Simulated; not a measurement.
**BaFe₂P₂: levels along high-symmetry lines**

```
Ba Fe P
1.0
    -1.92000    1.92000    6.22100
     1.92000   -1.92000    6.22100
     1.92000    1.92000   -6.22100
Ba Fe P
1 2 2
Direct
  0.00000 0.00000 0.00000
  0.75000 0.25000 0.50000
  0.25000 0.75000 0.50000
  0.34560 0.34560 0.00000
  0.65440 0.65440 0.00000
```

Atom numbers follow the list: Ba1, Fe2, Fe3, P4, P5.

The cell comes from COD entry 7221161, which wasn't checked; take it as a given geometry.

Spin–orbit coupling is left out, though it moves levels of the heavy atoms by tenths of an eV or more.

Level of theory: DFT, PBE, all-electron LAPW, scalar-relativistic.

Sampling and basis: a Γ-centred 8×8×10 k mesh, Fermi–Dirac smearing of 0.03 eV, basis error target 1 meV/atom, spin-polarised from start moments Fe2 3, Fe3 3 μB (the moments died away, and the run ended non-magnetic); this mesh doesn't keep the crystal's whole symmetry, which leaves small spurious terms.

Points in fractions of the reciprocal vectors of this cell: Γ (0, 0, 0), X (0, 0, 0.5), P (0.25, 0.25, 0.25), N (0, 0.5, 0), M (0.5, 0.5, -0.5), S (0.274, 0.726, -0.274), S0 (-0.274, 0.274, 0.274). The path joins them by straight lines in the order Γ–X–P–N–Γ–M–S–S0–Γ; legs that retrace an earlier one aren't tabulated. Energies are in eV from the Fermi level.

Is there a gap?

none: bands cross the Fermi level, a metal.

List the levels between -5 and 5 eV at the symmetry points.


Γ: -3.70, -3.45 (×2), -2.84 (×2), -2.47, -0.86, -0.73, -0.09, 0.12 (×2), 0.47, 0.77, 2.59, 2.80 (×2), 3.83, 4.01, 4.46
X: -3.54, -3.53, -2.87, -2.04, -2.01, -1.73, -1.44, -1.26, -0.79, -0.31 (×2), -0.25, 0.97, 1.10, 3.75, 4.15
P: -3.50, -3.18 (×2), -2.37, -1.64, -1.59 (×2), -1.34, -0.53 (×2), -0.31 (×2), 1.05 (×2), 4.29, 4.32, 4.76 (×2)
N: -5.00, -4.39, -3.33, -3.23 (×2), -3.08, -1.30, -1.24, -1.11, -1.05, -0.69, -0.67, 0.91, 1.28, 1.39, 2.11, 2.67, 3.61, 4.01, 5.00
M: -4.68, -3.91, -3.61 (×2), -2.67 (×2), -2.47, -1.11, -0.63, -0.05, 0.32 (×2), 0.33, 0.77, 1.23, 2.51 (×2), 4.01, 4.28
S: -4.44, -3.29, -3.27, -3.15, -3.10, -1.48, -1.14, -1.05, -0.97, -0.85, -0.41, 0.76, 1.28, 1.93, 1.94, 2.23, 3.57, 4.38, 4.39, 4.91
S0: -4.44, -3.29, -3.27, -3.15, -3.10, -1.48, -1.14, -1.05, -0.97, -0.85, -0.41, 0.76, 1.28, 1.93, 1.94, 2.23, 3.57, 4.38, 4.39, 4.91

Timing: the run behind this (5 atoms in its input) took 9.3 min on 2 threads (processor not recorded). The program was a development build.
